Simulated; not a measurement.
Ta3Ru: energy along a strain

Ta3Ru, Cmmm, a = 3.269 Å, b = 4.636 Å, c = 8.746 Å. The structure is a Materials Project entry; whether it is the stable form wasn't checked. The program: PBEsol, PAW, 420 eV, Γ-centred 18×18×6 mesh on 4 atoms, Gaussian smearing 0.15 eV; no spin polarisation. Cell vectors (Å): 1.635 -2.318 0.000; 1.635 2.318 0.000; 0.000 0.000 8.746. The cell is strained by x per cent times the pattern (0 0 0 0 1 0) in the order xx yy zz yz xz xy (engineering shears), with fractional coordinates held. y is the free energy over the start, V0 = 16.569 Å³/atom. Symmetry makes y even in x. Points with a strain past 8.5 % were computed too (2) and aren't used here.

| x (%) | y (meV/atom) |
| --- | --- |
| -5.00 | 14.81 |
| 0.00 | 0.00 |
| 2.50 | 3.69 |
| 6.25 | 23.19 |
| 7.50 | ? |

Q: Fit y = c2 x² + c4 x⁴ to the other rows, get the stiffness along the pattern, and predict the missing energy.

A: Least squares on the rows shown. y = 0.59005 x² + 9.2790×10⁻⁵ x⁴. The clamped-ion stiffness p·C·p = 2 × 5.900 eV × 160.2 / 16.569 Å³ = 114 GPa, which is C55 in these axes. At x = 7.50 the fit asked for gives 33.48 meV/atom. The run gave 33.45 meV/atom, so the fit is 0.03 meV/atom too high, a small miss on the scale of the series.

Spin–orbit coupling is left out, which can shift energies with elements as heavy as these.

Cost: 7 runs of about 4.9 core-minutes in all, on Intel Xeon Platinum 8488C (Sapphire Rapids) (shared hosts).